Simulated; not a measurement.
# Mo2C (P-3m1): further runs

Runs on Mo2C. Level: PBEsol. Tasks: band structure.

Everything below comes from runs of the program. Logs are shortened: lines on timing, memory, paths and dates and some standing lists are left out, and cuts for length are marked.

## Step 1: The structure

Symmetry: P-3m1, No. 164, trigonal system. The conventional cell has a = 3.056 Å, b = 3.056 Å, c = 4.639 Å, α = 90.00°, β = 90.00°, γ = 120.00°. Mo (site symmetry 3m) has 3 C at 2.11 Å as nearest neighbours. C (site symmetry -3m) has 6 Mo at 2.11 Å as nearest neighbours.

The cell comes from a database or a generator and needn't be the stable form of this composition.

## Step 2: Band structure, PBEsol

Contents of input.yaml:

```yaml
crystal:
  lattice:
    - [3.0560497016, 0.0, 0.0]
    - [-1.5280248508, 2.6466166768, 0.0]
    - [0.0, 0.0, 4.63895685]
  atoms:
    - { symbol: Mo, position: [0.6666666667, 0.3333333333, 0.75023157] }
    - { symbol: Mo, position: [0.3333333333, 0.6666666667, 0.24976843] }
    - { symbol: C, position: [0.0, 0.0, 0.5] }
kpoints:
  mp_grid: { grid: [10, 10, 6] }
  band_path:
    path:
      - [0.0, 0.0, 0.0]
      - [0.5, 0.0, 0.0]
      - [0.3333333333, 0.3333333333, 0.0]
      - [0.0, 0.0, 0.0]
      - [0.0, 0.0, 0.5]
      - [0.5, 0.0, 0.5]
      - [0.3333333333, 0.3333333333, 0.5]
      - [0.0, 0.0, 0.5]
    npoints: 12
scf:
  occupations: { method: fermi_dirac, width: 0.05 }
hamiltonian:
  xc: pbesol
  pseudopotentials: { kind: all_electron, lapw: { basis_error: 0.002 } }
output:
  forces: true
  stress: true
  eigenvalues: true
```

Potentials or basis: all-electron LAPW, scalar-relativistic.

Command:

```bash
> dft run input.yaml --threads 2 --pin off --max-ram 8192MiB --backend cpu --events-out ev --progress --plain --runs-dir out
```

Log:

```text
Warning: RAYON_NUM_THREADS=2 ignored (pool sized by the plan → 2); use --threads N
LAPW: plane waves up to 8.918 Å⁻¹, error target 2.0e-3 eV per atom; small_component_spin mean_spin; C in spheres of 0.910 Å, 6 of its electrons in bands, Dirac shells []; Mo in spheres of 1.202 Å, 32 of its electrons in bands, Dirac shells [] (how accurate: hamiltonian.pseudopotentials.lapw.basis_error, Limitations)
Engine: dft, x86_64-unknown-linux-gnu
Pseudopotentials: kind: all_electron
Pseudopotential: Mo, LAPW, valence charge 32, lapw/all_electron/scalar/gaussian/Mo, Koelling and Harmon's equation, gaussian nucleus
Pseudopotential: C, LAPW, valence charge 6, lapw/all_electron/scalar/gaussian/C, Koelling and Harmon's equation, gaussian nucleus
Functional definition: PBEsol
  exchange = pbesol_x
  correlation = pbesol_c
Crystal: 3 atoms, lattice volume = 37.521 Å³
Basis set: ecut = 302.9962449462822 eV, 439 PW (Γ), exchange–correlation at level 2
Bands: 42, of which v1, the nominal top of the filled ones, is band 35 counted from 1 (34 counted from 0)
Symmetry: 12 space group operations
Space group: P-3m1 (ITA 164), of the structure as read, at distance tolerance 3.3e-5 Å
k-points: 72 of 600
Non-local potential: Mo, projectors of the file, none
Non-local potential: C, projectors of the file, none
Initial density: superposition of atomic densities (chi_scale 0.1, normalization cell, long waves kept (reshape's long-wave potential 0.02 eV rms))
Initial wavefunctions: plane waves of lowest kinetic energy (no species holds an atomic orbital)
Functional: x = pbesol(κ = 0.804, μ = 0.12345679012345678), c = pbesol(β = 0.046)
iter 1 solved again at ethr=1.57e-2 eV; its pass at ethr=1.00e-1 eV (dr2=1.10e1 eV) is discarded
SCF iter   1: F=—  HF=-221275.755800 eV  |F-HF|=—  |Δ(HF+E_count)|=         —  Δρ=1.45e-1  dr2=1.10e1  ethr=1.57e-2  ⟨swp⟩=2.0  Hψ=19106  notcnv=0
preconditioner: auto → Kerker (q_TF=auto, 3.027 Å⁻¹)  [metal: Δε(μ)=0.032 eV  Ē_g=9.098 eV  σ=0.050 eV  W_gap=0.16  n_scr=22 (ndim 8)  ℏωp=24.2 eV  f_vac=0.000  D(μ)=2.12/eV (n_scr^D=22)]
iter 2 solved again at ethr=5.96e-4 eV; its pass at ethr=1.57e-2 eV (dr2=4.17e-1 eV) is discarded
SCF iter   2: F=—  HF=-221271.714159 eV  |F-HF|=—  |Δ(HF+E_count)|=    4.04e0  Δρ=3.18e-2  dr2=4.17e-1  ethr=5.96e-4  ⟨swp⟩=2.0  Hψ=14909  notcnv=0
SCF iter   3: F=—  HF=-221271.671912 eV  |F-HF|=—  |Δ(HF+E_count)|=         —  Δρ=2.88e-2  dr2=4.44e-1  ethr=5.96e-4  ⟨swp⟩=2.0  Hψ=9297  notcnv=0
the basis was enlarged: its passes take 251.0 KiB over the memory plan, 2 of 2 planned eigensolver slots
SCF iter   4: F=—  HF=-221271.629242 eV  |F-HF|=—  |Δ(HF+E_count)|=   4.27e-2  Δρ=1.04e-2  dr2=5.27e-2  ethr=5.96e-4  ⟨swp⟩=2.0  Hψ=8053  notcnv=0
SCF iter   5: F=—  HF=-221271.612012 eV  |F-HF|=—  |Δ(HF+E_count)|=   1.72e-2  Δρ=2.94e-3  dr2=3.77e-3  ethr=7.53e-5  ⟨swp⟩=2.0  Hψ=8982  notcnv=0
SCF iter   6: F=—  HF=-221271.611546 eV  |F-HF|=—  |Δ(HF+E_count)|=   4.66e-4  Δρ=1.01e-3  dr2=3.81e-4  ethr=5.38e-6  ⟨swp⟩=2.0  Hψ=8951  notcnv=0
SCF iter   7: F=—  HF=-221271.611535 eV  |F-HF|=—  |Δ(HF+E_count)|=   1.08e-5  Δρ=3.14e-4  dr2=4.42e-5  ethr=5.45e-7  ⟨swp⟩=2.1  Hψ=8959  notcnv=0
SCF iter   8: F=—  HF=-221271.611518 eV  |F-HF|=—  |Δ(HF+E_count)|=   1.68e-5  Δρ=4.02e-5  dr2=1.06e-6  ethr=6.31e-8  ⟨swp⟩=2.0  Hψ=8951  notcnv=0
SCF iter   9: F=—  HF=-221271.611518 eV  |F-HF|=—  |Δ(HF+E_count)|=   3.85e-7  Δρ=1.64e-5  dr2=2.31e-7  ethr=1.52e-9  ⟨swp⟩=2.0  Hψ=8951  notcnv=0
SCF iter  10: F=-221271.611518 eV  HF=-221271.611518 eV  |F-HF|=4.13e-9  |Δ(HF+E_count)|=   6.26e-8  Δρ=3.25e-6  dr2=5.68e-9  ethr=3.30e-10  ⟨swp⟩=3.0  Hψ=9286  notcnv=0
SCF 1 converged in 10 iterations: F = -221271.611518 eV  dr2 = 5.68e-9
NSCF: frozen V_eff on 85 k-points
SCF converged after 10 iterations
Free energy (F): -221271.611518 eV
Harris-Foulkes:  -221271.611518 eV  (|F-HF|=4.13e-9)
Internal energy: -221271.595541 eV  (E = F + TS)
E sigma→0 (E₀):  -221271.603530 eV
Entropy (-TS):   -0.015977 eV (-5.326 meV/atom)
Fermi energy:    21.700640 eV
--- Per-component energies (eV) ---
  E_band       = -10524.102061
  E_kinetic    = 229240.481772
  E_xc         = -6766.122366
  E_electrostatic = -443745.954947  (all electrons and nuclei)
  E_smearing   = -0.015977  (= −TS)
  E_closure    = 0.000000  (closes the sum)
  E_atoms      = -221238.072919  (free atoms, spherical and without spin; not in F)
  Σ components = -221271.611518   (vs F -221271.611518, Δ=0.00e0)
  Basis errors (estimates in eV, not in F): energy 7.9e-4 per atom: plane waves 7.4e-4 (4.3e-4 summed), levels above the bands 1.8e-51, relativity 2.1e-8, radial functions 5.5e-5, core shells 1.8e-11; eigenvalues (radial functions only) 5.8e-6; not estimated: angular momenta, meshes, grids; target (lapw.basis_error) 2.0e-3; muffin-tin radii C 0.910 Å, Mo 1.202 Å
--- Forces (eV/Å), atoms counted from 1 ---
  atom   1  Mo     0.00000000    -0.00000000    -0.12399415
  atom   2  Mo     0.00000000     0.00000000     0.12399415
  atom   3  C      0.00000000     0.00000000     0.00000000
  max |Σ_I F_I| component: 0.00e0 eV/Å
--- Stress (GPa, compression-positive) ---
       -6.535730       0.000000       0.000000
        0.000000      -6.535730      -0.000000
        0.000000      -0.000000      -4.466552
  P = ⅓ Tr σ = -5.8460 GPa (-58.460 kbar)
--- Band table (eV; the first three rows and the last of 72) ---
  k-point 0: bands = ["-451.2665", "-451.2665", "-354.2348", "-354.2348", "-354.2332", "-354.2332", "-354.2332", "-354.2332", "-243.4955", "-196.4012", "-196.4012", "-196.4011", "-196.4011", "-196.4011", "-196.4011", "-196.3930", "-196.3930", "-196.3930", "-196.3930", "-39.7602", "-39.5939", "-14.3489", "-13.6270", "-13.6270", "-13.4777", "-13.4777", "-13.3260", "8.6863", "14.4705", "16.7016", "16.7016", "19.2336", "20.4302", "20.4666", "20.4666", "20.6622", "20.6622", "22.2706", "22.2706", "23.7486", "28.6168", "28.6168"]
  k-point 1: bands = ["-451.2665", "-451.2665", "-354.2348", "-354.2348", "-354.2332", "-354.2332", "-354.2332", "-354.2332", "-243.4955", "-196.4012", "-196.4012", "-196.4011", "-196.4011", "-196.4011", "-196.4011", "-196.3930", "-196.3930", "-196.3930", "-196.3930", "-39.7493", "-39.6051", "-14.2851", "-13.6171", "-13.6171", "-13.4878", "-13.4878", "-13.3976", "8.7846", "14.4132", "16.6175", "16.6175", "19.1803", "20.1849", "20.1887", "20.1887", "20.9948", "20.9948", "22.6168", "22.6168", "24.2179", "28.1001", "28.1001"]
  k-point 2: bands = ["-451.2665", "-451.2665", "-354.2348", "-354.2348", "-354.2332", "-354.2332", "-354.2332", "-354.2332", "-243.4955", "-196.4012", "-196.4012", "-196.4011", "-196.4011", "-196.4011", "-196.4011", "-196.3930", "-196.3930", "-196.3930", "-196.3930", "-39.7194", "-39.6356", "-14.1099", "-13.5899", "-13.5899", "-13.5883", "-13.5153", "-13.5153", "8.9938", "14.2695", "16.4709", "16.4709", "19.0916", "19.7905", "19.7905", "19.8408", "21.8094", "21.8094", "23.0585", "23.0585", "25.0194", "27.0864", "27.0864"]
  k-point 71: bands = ["-451.2665", "-451.2665", "-354.2348", "-354.2348", "-354.2332", "-354.2332", "-354.2332", "-354.2332", "-243.4955", "-196.4012", "-196.4012", "-196.4011", "-196.4011", "-196.4011", "-196.4011", "-196.3930", "-196.3930", "-196.3930", "-196.3930", "-39.6079", "-39.6063", "-14.1739", "-14.1603", "-13.9625", "-13.9005", "-13.5027", "-13.4999", "9.9174", "15.2916", "15.4558", "16.6497", "19.2225", "19.5053", "19.5450", "21.0093", "21.9462", "22.7251", "24.5578", "25.0249", "26.6752", "27.1927", "29.2808"]
```

Run time: 50 s. Hardware: 2 threads of AMD EPYC, shared host; peak memory 0.49 GiB.

Results:

```yaml
Free_energy: -221271.6115 eV
Pressure: -5.8 GPa
Largest_force: 0.124 eV/Å
Band_gap_along_the_path: none (metal or under the smearing width)
```

Forces on the atoms (eV/Å):
```
Mo   0.000  0.000 -0.124
Mo   0.000  0.000  0.124
C    0.000  0.000  0.000
```

Stress tensor (GPa, compression positive):
```
-6.54  0.00  0.00
 0.00 -6.54  0.00
 0.00  0.00 -4.47
```

Levels at the corners of the path, in eV from the Fermi level:
```tsv
point	band 31	band 32	band 33	band 34	band 35	band 36	band 37	band 38	band 39	band 40
Γ	-5.00	-2.47	-1.27	-1.23	-1.23	-1.04	-1.04	0.57	0.57	2.05
M	-5.04	-4.81	-2.66	-1.24	1.17	2.00	2.52	2.59	2.86	3.20
K	-4.65	-3.71	-3.00	-3.00	1.52	1.52	1.87	1.96	1.96	3.54
Γ	-5.00	-2.47	-1.27	-1.23	-1.23	-1.04	-1.04	0.57	0.57	2.05
A	-5.29	-2.63	-2.07	-2.07	-2.00	0.75	0.75	1.34	1.34	3.68
L	-4.77	-3.63	-1.81	-1.45	-0.38	0.70	1.55	2.06	2.63	2.65
H	-5.02	-2.54	-2.13	-2.13	-0.51	0.47	0.47	3.23	3.23	5.22
A	-5.29	-2.63	-2.07	-2.07	-2.00	0.75	0.75	1.34	1.34	3.68
```

## Step 3: Band structure, PBEsol

input.yaml: that of step 2 with these lines changed.

```diff
@@ -26,3 +26,6 @@
   xc: pbesol
-  pseudopotentials: { kind: all_electron, lapw: { basis_error: 0.002 } }
+  pseudopotentials:
+    kind: all_electron
+    lapw: { basis_error: 0.002 }
+    relativity: none
 output:
```

Potentials or basis: all-electron LAPW, non-relativistic.

Command:

```bash
> dft run input.yaml --threads 2 --pin off --max-ram 8192MiB --backend cpu --events-out ev --progress --plain --runs-dir out
```

It took 58 s on 2 threads of AMD EPYC, shared host; peak memory 0.47 GiB.

It converged, with:

| Quantity | Value |
| --- | --- |
| Free energy | -217379.0624 eV |
| Pressure | -1.6 GPa |
| Largest force | 0.106 eV/Å |
| Band gap along the path | none (metal or under the smearing width) |

Forces in eV/Å, atoms in the order of the input:
```
Mo   0.000  0.000 -0.106
Mo   0.000  0.000  0.106
C    0.000  0.000  0.000
```

Stress tensor (GPa, compression positive):
```
-2.28  0.00  0.00
 0.00 -2.28  0.00
 0.00  0.00 -0.22
```

Levels at the corners of the path, in eV from the Fermi level:
```tsv
point	band 31	band 32	band 33	band 34	band 35	band 36	band 37	band 38	band 39	band 40
Γ	-4.91	-1.94	-1.26	-1.23	-1.23	-1.05	-1.05	0.54	0.54	2.15
M	-4.88	-4.73	-2.45	-1.09	1.14	1.93	2.50	2.61	2.93	3.15
K	-4.50	-3.61	-2.90	-2.90	1.58	1.58	1.81	2.07	2.07	3.52
Γ	-4.91	-1.94	-1.26	-1.23	-1.23	-1.05	-1.05	0.54	0.54	2.15
A	-5.21	-2.57	-2.05	-2.05	-1.69	0.71	0.71	1.28	1.28	3.78
L	-4.65	-3.55	-1.53	-1.17	-0.39	0.74	1.48	1.99	2.61	2.68
H	-4.85	-2.48	-1.99	-1.99	-0.51	0.49	0.49	3.25	3.25	5.23
A	-5.21	-2.57	-2.05	-2.05	-1.69	0.71	0.71	1.28	1.28	3.78
```

Caveat: relativity is left out, which matters for the heavier elements.

## Step 4: Band structure, PBEsol

input.yaml: that of step 3 with these lines changed.

```diff
@@ -26,6 +26,3 @@
   xc: pbesol
-  pseudopotentials:
-    kind: all_electron
-    lapw: { basis_error: 0.002 }
-    relativity: none
+  pseudopotentials: { kind: all_electron, datasets: crystal }
 output:
```

Potentials or basis: all-electron PAW datasets made for the crystal.

Command:

```bash
> dft run input.yaml --threads 2 --pin off --max-ram 8192MiB --backend cpu --events-out ev --progress --plain --runs-dir out
```

It took 31 s on 2 threads of AMD EPYC, shared host; peak memory 0.6 GiB.

The run converged. Its results:

```yaml
Free_energy: -221271.6134 eV
Pressure: -5.8 GPa
Largest_force: 0.124 eV/Å
Band_gap_along_the_path: none (metal or under the smearing width)
```

Forces on the atoms (eV/Å):
```
Mo   0.000  0.000 -0.124
Mo   0.000  0.000  0.124
C    0.000  0.000  0.000
```

Stress tensor (GPa, compression positive):
```
-6.54  0.00  0.00
 0.00 -6.54  0.00
 0.00  0.00 -4.47
```

Levels at the corners of the path, in eV from the Fermi level:
```csv
point,band 13,band 14,band 15,band 16,band 17,band 18,band 19,band 20
Γ,-2.47,-1.27,-1.23,-1.23,-1.04,-1.04,0.57,0.57
M,-4.81,-2.66,-1.24,1.17,2.00,2.52,2.59,2.86
K,-3.71,-3.00,-3.00,1.52,1.52,1.87,1.96,1.96
Γ,-2.47,-1.27,-1.23,-1.23,-1.04,-1.04,0.57,0.57
A,-2.63,-2.07,-2.07,-2.00,0.75,0.75,1.34,1.34
L,-3.63,-1.81,-1.45,-0.38,0.70,1.55,2.06,2.63
H,-2.54,-2.13,-2.13,-0.51,0.47,0.47,3.23,3.23
A,-2.63,-2.07,-2.07,-2.00,0.75,0.75,1.34,1.34
```

## Step 5: Band structure, PBEsol

input.yaml: that of step 4 with these lines changed.

```diff
@@ -26,3 +26,6 @@
   xc: pbesol
-  pseudopotentials: { kind: all_electron, datasets: crystal }
+  pseudopotentials:
+    kind: all_electron
+    lapw: { basis_error: 0.002 }
+    dirac_shells: { Mo: ["3p", "3d"] }
 output:
```

Potentials or basis: all-electron LAPW, inner shells corrected to Dirac's equation.

Command:

```bash
> dft run input.yaml --threads 2 --pin off --max-ram 8192MiB --backend cpu --events-out ev --progress --plain --runs-dir out
```

It took 56 s on 2 threads of AMD EPYC, shared host; peak memory 0.5 GiB.

Results (log left out):

* Free energy: -221302.7340 eV
* Pressure: -5.8 GPa
* Largest force: 0.124 eV/Å
* Band gap along the path: none (metal or under the smearing width)

Forces on the atoms (eV/Å):
```
Mo   0.000  0.000 -0.124
Mo   0.000  0.000  0.124
C    0.000  0.000  0.000
```

Stress tensor (GPa, compression positive):
```
-6.52  0.00  0.00
 0.00 -6.52  0.00
 0.00  0.00 -4.45
```

Levels at the corners of the path, in eV from the Fermi level:
| point | band 32 | band 33 | band 34 | band 35 | band 36 | band 37 | band 38 | band 39 |
| --- | --- | --- | --- | --- | --- | --- | --- | --- |
| Γ | -2.47 | -1.27 | -1.23 | -1.23 | -1.04 | -1.04 | 0.57 | 0.57 |
| M | -4.81 | -2.66 | -1.24 | 1.17 | 2.00 | 2.52 | 2.59 | 2.86 |
| K | -3.71 | -3.00 | -3.00 | 1.52 | 1.52 | 1.87 | 1.96 | 1.96 |
| Γ | -2.47 | -1.27 | -1.23 | -1.23 | -1.04 | -1.04 | 0.57 | 0.57 |
| A | -2.63 | -2.07 | -2.07 | -2.00 | 0.75 | 0.75 | 1.34 | 1.34 |
| L | -3.63 | -1.81 | -1.45 | -0.38 | 0.70 | 1.55 | 2.06 | 2.63 |
| H | -2.54 | -2.13 | -2.13 | -0.51 | 0.47 | 0.47 | 3.23 | 3.23 |
| A | -2.63 | -2.07 | -2.07 | -2.00 | 0.75 | 0.75 | 1.34 | 1.34 |

## Step 6: Summary

```tsv
potentials or basis	cutoff (eV)	basis error allowed	pressure (GPa)	largest force (eV/Å)
all-electron LAPW, scalar-relativistic	303	0.002 eV/atom	-5.8	0.12
all-electron LAPW, non-relativistic	304	0.002 eV/atom	-1.6	0.11
all-electron PAW datasets made for the crystal	360	-	-5.8	0.12
all-electron LAPW, inner shells corrected to Dirac's equation	303	0.002 eV/atom	-5.8	0.12
```

Alike in all rows: task band structure; level PBEsol; no spin polarisation; cell as given; k mesh 10 × 10 × 6; smearing fermi-dirac 0.05 eV.

Caveats: relativity is left out, which matters for the heavier elements (some runs).

Compare energies only between runs with the same functional and basis.
